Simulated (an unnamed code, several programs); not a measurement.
A 5-atom cell of Sr3AsN (Pm-3m) from a materials database, relaxed with r2SCAN in the unnamed code (plane waves, PAW): it is cubic, Pm-3m (No. 221); conventional cell a = 5.087 Å, 26.33 Å³ an atom. Sr is surrounded by 2 N at 2.54 Å and 4 As at 3.60 Å; As is surrounded by 12 Sr at 3.60 Å; N is surrounded by 6 Sr at 2.54 Å. The cell was then scaled with its shape and fractional coordinates held. The values are computed, spin-unpolarised, and not measurements.

| V (Å³/atom) | E (meV/atom) |
| --- | --- |
| 24.750 | 17.07 |
| 25.540 | 4.01 |
| 26.330 | 0.00 |
| 27.910 | 14.10 |

Question: Pass a cubic E = c₀ + c₁u + c₂u² + c₃u³, with u = V − 26.133 Å³, through these points.

Answer: c₀ = 0.22, c₁ = -2.388, c₂ = 6.494, c₃ = -0.4251 (meV and Å³).

Question: Where is the minimum, and what bulk modulus follows?

Answer: dE/du = 0 at u = +0.187, so V₀ = 26.32 Å³. B = V₀ d²E/dV² = 26.32 × (2c₂ + 6c₃u) = 26.32 × 12.511 = 329 meV/Å³, and 1 meV/Å³ is 0.16022 GPa: 53 GPa. A third-order Birch-Murnaghan fit to all five points gives 26.32 Å³ and 52 GPa.

Question: Predict the energy and the pressure at the withheld volume, 27.120 Å³.

Answer: With u = +0.987: E ≈ 3.78 meV and P = −dE/dV ≈ -1.47 GPa. The run gives 3.74 meV and, from its stress, -1.47 GPa.

Run times: 5 of the runs behind this (r2SCAN single point; inputs of 5 atoms) took 4.5 to 4.7 s of wall time each (median 4.6 s), on 2 threads of Arm Neoverse V1. Launch command: `dft run input.yaml --threads 2 --pin off --max-ram 3686MiB --backend cpu --events-out ev --progress --plain --runs-dir out`. The hosts were shared, and the unnamed code was a development build.
